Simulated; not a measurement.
LaSi3Ir:

```
Ir La Si
1.0
    -2.13900    2.13900    4.91500
     2.13900   -2.13900    4.91500
     2.13900    2.13900   -4.91500
Ir La Si
1 1 3
Direct
  0.65530 0.65530 0.00000
  0.00000 0.00000 0.00000
  0.41120 0.41120 0.00000
  0.26150 0.76150 0.50000
  0.76150 0.26150 0.50000
```

* Program: an electronic-structure code
* Task: relaxation of cell and atoms
* Functional: PBE
* Potentials or basis: built-in PAW
* Cutoff: 420 eV (not typed: the program's choice for these potentials)
* k mesh: 7 × 7 × 7
* Occupations: fermi-dirac, width 0.05 eV
* Spin: no spin polarisation

At the start: volume 17.99 Å³/atom.

How do energy, volume and symmetry change on relaxing?

It ends after 6 steps and the volume is 18.28 Å³/atom (+1.6 %); space group I4mm (No. 107, to 0.05 Å).

Step by step:
```csv
step,energy change (eV),largest force (eV/Å),volume (Å³)
1,0.0000,0.4203,89.95
2,-0.0130,0.1982,91.87
3,-0.0169,0.0394,91.46
4,-0.0172,0.0214,91.39
5,-0.0172,0.0039,91.39
6,-0.0175,0.0039,91.39
```

Final structure:
```cif
data_structure
_symmetry_space_group_name_H-M 'P 1'
_symmetry_Int_Tables_number 1
_cell_length_a 5.8067
_cell_length_b 5.8067
_cell_length_c 5.8067
_cell_angle_alpha 136.559
_cell_angle_beta 136.559
_cell_angle_gamma 63.117
_cell_volume 91.39
loop_
_atom_site_label
_atom_site_type_symbol
_atom_site_fract_x
_atom_site_fract_y
_atom_site_fract_z
_atom_site_occupancy
Ir1 Ir 0.65396 0.65396 0.00000 1
La1 La 0.99820 0.99820 0.00000 1
Si1 Si 0.41215 0.41215 0.00000 1
Si2 Si 0.26260 0.76260 0.50000 1
Si3 Si 0.76260 0.26260 0.50000 1
```

Caveat: the plane-wave basis is chosen anew once the cell has moved, so the energies of steps on either side of that aren't comparable.

Timing: the PBE cell relaxation behind this (5 atoms in its input) needed 64 s of wall time on 2 threads of Arm Neoverse N1, with a peak memory of 0.42 GiB. Command: `dft run input.yaml --threads 2 --pin off --max-ram 5632MiB --backend cpu --events-out ev --progress --plain --runs-dir out`. The host was shared, and the program was a development build.
